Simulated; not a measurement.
## EuZn2P2

Method: PBE+U (U_eff = 6 eV on Eu 4f), scalar-relativistic; collinear spin; PAW, 420 eV, 8×8×4 k-mesh, Gaussian smearing of 0.05 eV; PAW files: the program's generated set soft_2.

```
Eu P Zn
1.0
     4.09599    0.00000    0.00000
    -2.04800    3.54723    0.00000
     0.00000    0.00000    7.00788
Eu P Zn
1 2 2
Direct
  0.00000 0.00000 0.00000
  0.66667 0.33333 0.72942
  0.33333 0.66667 0.27058
  0.66667 0.33333 0.36778
  0.33333 0.66667 0.63222
```

The chain of runs began from a structure of the Materials Project database, expanded in volume; all values here are this work's own. Such entries can be computed or ordered models and not known phases.

Magnetic state: ferromagnetic, site spin moments Eu 6.87 μB.

The run above is the reference. The same cell was run again with other input settings; several of them aren't fit for production, so the rows show the settings' effect and aren't properties of the material.

| keys changed | outcome | ΔE (meV/atom) | P (GPa) | gap on the mesh (eV) | cell moment (μB) | largest force component (eV/Å) | SCF iterations | rough core-seconds | new warnings |
| --- | --- | --- | --- | --- | --- | --- | --- | --- | --- |
| none (reference) | converged | 0.0 | 0.0 | 0.30 | 7.00 | 0.003 | – | – | – |
| scf.initial_density.chi_scale: 0.0; kpoints.mp_grid.grid: [8, 8, 4] → [6, 6, 3] | converged | 2.6 | 0.0 | 0.30 | 7.00 | 0.003 | 14 | 21 | stability check not made |
| hamiltonian.dispersion: "d3bjatm" | converged | – | -2.7 | 0.30 | 7.00 | 0.028 | 13 | 40 | stability check not made |
| scf.occupations.method: "gaussian" → "fermi_dirac"; scf.occupations.width: 0.05 → 0.2 | converged | 1.9 | -0.1 | 0.30 | 7.00 | 0.016 | 14 | 40 | stability check not made |
| accuracy: "high"; basis.ecutwfc: 420 → "29.4 Ry" | converged | 0.8 | 0.0 | 0.30 | 7.00 | 0.002 | 16 | 40 | cutoff below recommended |
| basis.ecutrho_ratio: 4 → 9 | converged | 0.0 | 0.0 | 0.30 | 7.00 | 0.003 | 12 | 40 | stability check not made |
| basis.xc_grid: 2; scf.mixing.algorithm: "broyden"; scf.mixing.beta: 0.2 | converged | 0.0 | 0.0 | 0.30 | 7.00 | 0.003 | 19 | 40 | stability check not made |

ΔE is the energy with the smearing extrapolated to zero. It is left out where the change alters the Hamiltonian or the spin treatment. The varied runs start from atomic densities (corrected by the program's trained start where that serves), with the default search for lower states unless a row changes it, while the reference went on from a saved state, so a magnet may end in another state whatever the setting.

(1) What happens with these changes: kpoints.mp_grid.grid: [8, 8, 4] → [5, 5, 3]; hamiltonian.hubbard: {"sites": [{"species": "Eu", "l": "f", "u_eff": 6.0}]} → {"sites": [{"species": "Eu", "l": "f", "u_eff": 1.0}], "double_counting": "amf"}?

Answer:

(1) outcome converged, P (GPa) -1.4, gap on the mesh (eV) metal, cell moment (μB) 7.00, largest force component (eV/Å) 0.139, SCF iterations 20, rough core-seconds 11, new warnings filled band counts differ across k points.

The pair part of a dispersion correction pulls inward (a three-body part mostly pushes out), and in metals and ionic crystals with large ions it often overbinds.

Around-mean-field double counting counts from each spin's mean occupation, so it hardly shifts a half-filled, fully polarised shell: those rows don't show that a U is idle.

1 further run (cut off, refused for memory, with changed atoms or starts, or in doubt) is left out.

Of the reference: For elements this heavy, spin–orbit coupling would shift levels and gaps; it isn't included here. Site moments are of spin, integrated over atomic spheres. Only parallel moments were tried, so the real magnetic order may be another.

Hardware for the timed runs behind this: 4 threads of Arm Neoverse V2. The hosts were shared, and the program was a development build.
